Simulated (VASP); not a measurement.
TiS: relaxation of cell and atoms with PBEsol

TiS:

```
Ti S
1.0
     3.26717    0.00000    0.00000
    -1.63359    2.82945    0.00000
     0.00000    0.00000    3.21706
Ti S
1 1
Direct
  0.66667 0.33333 0.00000
  0.00000 0.00000 0.50000
```

The cell comes from a database or a generator and needn't be the stable form of this composition.

| Item | Value |
| --- | --- |
| Program | VASP 6.6.1 |
| Task | relaxation of cell and atoms |
| Functional | PBEsol |
| Potentials or basis | VASP PAW PBE potentials, release 64 (Ti_sv, S) |
| Cutoff | 600 eV |
| k mesh | 9 × 9 × 8 |
| Occupations | fermi-dirac, width 0.05 eV |
| Spin | no spin polarisation |
| Target pressure | 10 GPa |
| Further INCAR settings | ALGO = Normal; EDIFF = 1e-06; IBRION = 2; EDIFFG = -0.005; NSW = 60; ISIF = 3 |
| Target pressure | 10 GPa |

```yaml
Relaxed_volume: 13.53 Å³/atom
Relaxed_cell: a = 3.152 Å, b = 3.152 Å, c = 3.146 Å, α = 90.00°, β = 90.00°, γ = 120.00°
Space_group_after_relaxing_to_0.05_Å: P-6m2 (No. 187)
Energy_change_on_relaxing_the_enthalpy_is_what_falls: +14.9 meV/atom
Ionic_steps: 10
Pressure_after_relaxing: 10.0 GPa
Band_gap_on_the_k_mesh: none (metal or under the smearing width)
```

The path:
```tsv
step	energy change (eV)	largest force (eV/Å)	pressure (GPa)	volume (Å³)
1	0.0000	0.0000	-5.34	29.74
2	0.4975	0.0000	41.24	24.02
3	0.0235	0.0000	9.47	27.21
4	0.0270	0.0000	9.80	27.15
5	0.0302	0.0000	10.18	27.10
6	0.0311	0.0000	10.27	27.04
7	0.0318	0.0000	10.20	27.03
8	0.0319	0.0000	10.26	27.03
9	0.0269	0.0000	9.69	27.11
10	0.0297	0.0000	10.00	27.07
```

Final structure:
```
Ti S
1.0
     3.15191    0.00000    0.00000
    -1.57595    2.72963    0.00000
     0.00000    0.00000    3.14581
Ti S
1 1
Direct
  0.66667 0.33333 0.00000
  0.00000 0.00000 0.50000
```

Levels at points of the mesh, in eV from the Fermi level:
| k point | band 7 | band 8 | band 9 | band 10 | band 11 | band 12 |
| --- | --- | --- | --- | --- | --- | --- |
| (0.00, 0.00, 0.00) | -3.16 | -2.76 | -2.48 | 1.48 | 1.48 | 3.06 |
| (0.00, 0.00, 0.50) | -2.57 | -2.57 | -0.06 | -0.06 | 1.90 | 2.13 |

Run time: 110 s on 1 thread of Intel(R) Xeon(R) Platinum 8559C (Emerald Rapids) (shared host), peak memory 0.18 GiB.

Caveat: the cell is relaxed towards a set pressure, so the enthalpy falls and the energy may rise; the PAW data sets were made with another functional, which shifts forces and pressure a little.
